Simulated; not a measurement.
## PdPt under changes of volume

One of the cells (15.117 Å³/atom); the others are scaled copies at fixed shape and fractional positions:

```
Pt Pd
1.0
     1.38340    0.79871    4.56037
    -1.38340    0.79871    4.56037
     0.00000   -1.59741    4.56037
Pt Pd
1 1
Cartesian
  0.0000 0.0000 6.8406
  0.0000 0.0000 0.0000
```

The cell comes from a database or a generator and needn't be the stable form of this composition.

```yaml
Program: an electronic-structure code
Functional: HSE06
Potentials_or_basis: built-in PAW
Cutoff: "420 eV (not typed: the program's choice for these potentials)"
k_mesh: 6 × 6 × 6
Occupations: fermi-dirac, width 0.05 eV
Spin: no spin polarisation
```

```csv
volume (Å³/atom),energy over the lowest point (meV/atom),pressure (GPa)
14.210,23.77,12.2
14.512,6.60,6.2
14.814,0.00,1.0
15.117,2.56,-3.6
15.419,13.21,-7.6
15.721,30.87,-11.1
16.024,?,?
```

**Question.** What does the run at 16.024 Å³/atom give?

**Answer.** Energy over the lowest point 54.68 meV/atom; pressure -14.1 GPa.

Worked out: A Birch-Murnaghan fit of order 3 (a polynomial in V^(-2/3)) to the other rows has its minimum at 14.87 Å³/atom with B0 = V·E''(V) = 234 GPa and B' = 5.6 at fixed shape and positions, which overstates the stiffness. It gives 54.74 meV/atom at 16.024 Å³/atom, against the run's 54.68, and -dE/dV = -14.1 GPa, against -14.1.

Energies are extrapolated to zero smearing.

Caveats: all runs use coarse meshes; the PAW data sets come from PBE, with cores solved anew for the run's functional, which leaves a small shift of forces and pressure; the thresholds are loose for stress.

Time and hardware: 7 timed runs behind this (HSE06 single point; inputs of 2 atoms) took 13 to 16 s of wall time each (median 14 s), on one NVIDIA H100 GPU, with 2 threads of AMD EPYC 7R13 (Zen 3). The hosts were shared, and the program was a development build.
